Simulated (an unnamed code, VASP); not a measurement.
One calculation of CuAu3, two programs

```
Au Cu
1.0
     4.00636    0.00000    0.00000
     0.00000    4.00636    0.00000
     0.00000    0.00000    4.00636
Au Cu
3 1
Cartesian
  2.0032 2.0032 0.0000
  2.0032 0.0000 2.0032
  0.0000 2.0032 2.0032
  0.0000 0.0000 0.0000
```

Change from the starting cell: volume scaled by 1.02.

Alike in both runs: task single point; functional PBE; k mesh 7 × 7 × 7; occupations fermi-dirac, width 0.05 eV; no spin polarisation.

```csv
,VASP,unnamed code
version,VASP 6.6.1,unnamed code
potentials or method,"VASP PAW PBE potentials, release 64 (Au, Cu)",unnamed-code PAW
plane-wave cutoff (eV),520,420
valence electrons in the cell,44,76
```

The unnamed code gave:

* gap on the k mesh at the Fermi level (eV): none
* pressure (GPa): 4.3

Question: What did VASP give for the same quantities?

Answer: gap on the k mesh at the Fermi level (eV): none; pressure (GPa): 4.1.

A gap of «none» marks a metal or a gap that the smearing closes. The two sets of potentials don't hold the same shells in valence.

The runs have no spin-orbit coupling, so splittings on Au are missing.

How long it took:

|  | VASP | unnamed code |
| --- | --- | --- |
| wall time | not given | 1.4 s |
| run on | 1 core | 2 threads |
| processor | Intel Xeon Platinum 8488C (Sapphire Rapids) | Arm Neoverse V2 |
| launch command | `mpirun -np 1 vasp_std > vasp.out` | `dft run input.yaml --threads 2 --pin off --max-ram 5120MiB --backend cpu --events-out ev --progress --plain --runs-dir out` |

Each run was timed once on a shared host, so it is rough. A run may also have computed things that aren't shown. The unnamed code was a development build. These times show the scale of the cost.
